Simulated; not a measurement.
Crystal: TiNi.

```
Ni Ti
1.0
     2.88370    0.00000    0.00000
     0.00000    4.10620    0.00000
    -0.64457    0.00000    4.62268
Ni Ti
2 2
Direct
  0.03870 0.75000 0.17480
  0.96130 0.25000 0.82520
  0.58870 0.25000 0.28160
  0.41130 0.75000 0.71840
```

Base run:

* Program: an electronic-structure code
* Functional: PBEsol
* Potentials or basis: built-in PAW
* Cutoff: 420 eV (not typed: the program's choice for these potentials)
* k mesh: 8 × 6 × 5
* Occupations: fermi-dirac, width 0.05 eV
* Spin: collinear spin, ferromagnetic start
* Starting moments: [2.0, 2.0, 2.0, 2.0] μB
* Fixed moment: 8 μB

Its results: pressure 16.6 GPa; site moments Ni +1.36; Ti +1.57 μB; largest force 1.212 eV/Å.

Problem. The run is repeated on the same cell with these changes: fixed moment from 8 μB to 3 μB; moments at the start from [2.0, 2.0, 2.0, 2.0] to [0.75, 0.75, 0.75, 0.75]. What comes out?

Solution. Pressure -2.9 GPa; site moments Ni +0.45; Ti +0.68 μB; largest force 0.373 eV/Å.

Caveats: the total moment is fixed, so each spin has its own Fermi level; the PAW data sets come from PBE, with cores solved anew for the run's functional, which leaves a small shift of forces and pressure; the thresholds are loose for stress; forces of over 1 eV/Å show positions far from the minimum, so gaps and moduli don't describe the material at rest (some runs).

Run times: of two timed runs behind this (PBEsol single point; inputs of 4 atoms), the shorter needed 26 s of wall time and the longer 27 s, on 2 threads of Intel Xeon at 2.5 GHz (Skylake/Cascade Lake). Launch command: `dft run input.yaml --threads 2 --pin off --max-ram 5632MiB --backend cpu --events-out ev --progress --plain --runs-dir out`. The hosts were shared, so the times are rough. The program was a development build.
